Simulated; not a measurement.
## YOF under pressure

The calculation used DFT PBEsol, scalar-relativistic, plane waves, PAW. Settings: 420 eV plane-wave cutoff, Γ-centred 6×6×6 mesh, fixed occupations. No spin polarisation. Phonons by linear response, acoustic sum rule imposed.

Relaxed structure:
```cif
data_structure
_symmetry_space_group_name_H-M 'R-3m:H'
_symmetry_Int_Tables_number 166
_cell_length_a 3.7740
_cell_length_b 3.7740
_cell_length_c 18.8200
_cell_angle_alpha 90.000
_cell_angle_beta 90.000
_cell_angle_gamma 120.000
_cell_volume 232.15
loop_
_atom_site_label
_atom_site_type_symbol
_atom_site_symmetry_multiplicity
_atom_site_Wyckoff_symbol
_atom_site_fract_x
_atom_site_fract_y
_atom_site_fract_z
_atom_site_occupancy
Y1 Y 6 c 0.33333 0.66667 0.90793 1
O1 O 6 c 0.33333 0.66667 0.78820 1
F1 F 6 c 0.66667 0.33333 0.70319 1
```

Q: The cell is relaxed again at 2 and 6 GPa. How do volume, gap and optical modes at Γ (cm⁻¹, counted from the lowest optical one; a degenerate one stands once) change?

A:
```csv
,0 GPa,2 GPa,6 GPa
V/V0,1.000,0.987,0.963
gap (eV),4.96,4.98,5.02
"ε∞, mean",3.48,3.49,3.51
mode 1,135,137,140
mode 3,227,235,251
mode 5,233,242,258
mode 6,239,251,273
mode 7,301,310,326
mode 9,353,359,372
mode 10,412,422,440
mode 12,460,469,487
mode 14,470,476,487
mode 15,482,487,498
```

Time and hardware: 3 timed runs behind this (PBEsol phonon) needed 6.4 to 8.9 min of wall time each, on 2 threads of AMD EPYC (Zen 3) or Arm Neoverse V1. Launch command: `dft run input.yaml --threads 2 --pin off --max-ram 7168MiB --backend cpu --events-out ev --progress --plain --runs-dir out`. The hosts were shared, and the program was a development build.
